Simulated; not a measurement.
# Convergence of BePd

```
CELL_PARAMETERS angstrom
2.81300 0.00000 0.00000
0.00000 2.81300 0.00000
0.00000 0.00000 2.81300
ATOMIC_POSITIONS crystal
Be 0.00000 0.00000 0.00000
Pd 0.50000 0.50000 0.50000
```

Atoms are numbered in the order listed.

The cell is COD entry 9008808, as deposited and not checked against the literature; nothing was relaxed.

Spin polarisation is left out, and whether a magnetic state lies lower isn't shown here.

Method: DFT, PBE, all-electron LAPW, scalar-relativistic.

Numerical set-up: a Γ-centred 12×12×12 k mesh, Fermi–Dirac smearing of 0.08 eV, basis error target 1 meV/atom, no spin polarisation. One setting is then changed at a time.

| k mesh | free energy less the base's (meV/atom) | P (GPa) | cutoff chosen (eV) |
| --- | --- | --- | --- |
| 12×12×12 (base) | 0.0 | 3.12 | 254 |
| 4×4×4 | ? | 4.66 | 254 |
| 6×6×6 | 12.5 | 3.19 | 254 |
| 9×9×9 | 0.7 | ? | 254 |
| 17×17×17 | -1.1 | 3.04 | 254 |

(1) Give the missing entry: row "4×4×4", column "free energy less the base's (meV/atom)".

(2) What belongs in the row "9×9×9", column "P (GPa)"?

Results:

(1) 73.2.

(2) 2.97.

Run times: 5 timed runs behind this (inputs of 2 atoms) needed 1.9 to 18 s of wall time each (median 4.2 s), on one thread (processor not recorded). Launch command of the longest: `dft run input.yaml --threads 1 --pin off --max-ram 2048MiB --backend cpu --events-out ev --progress --plain --runs-dir out`. The program was a development build.
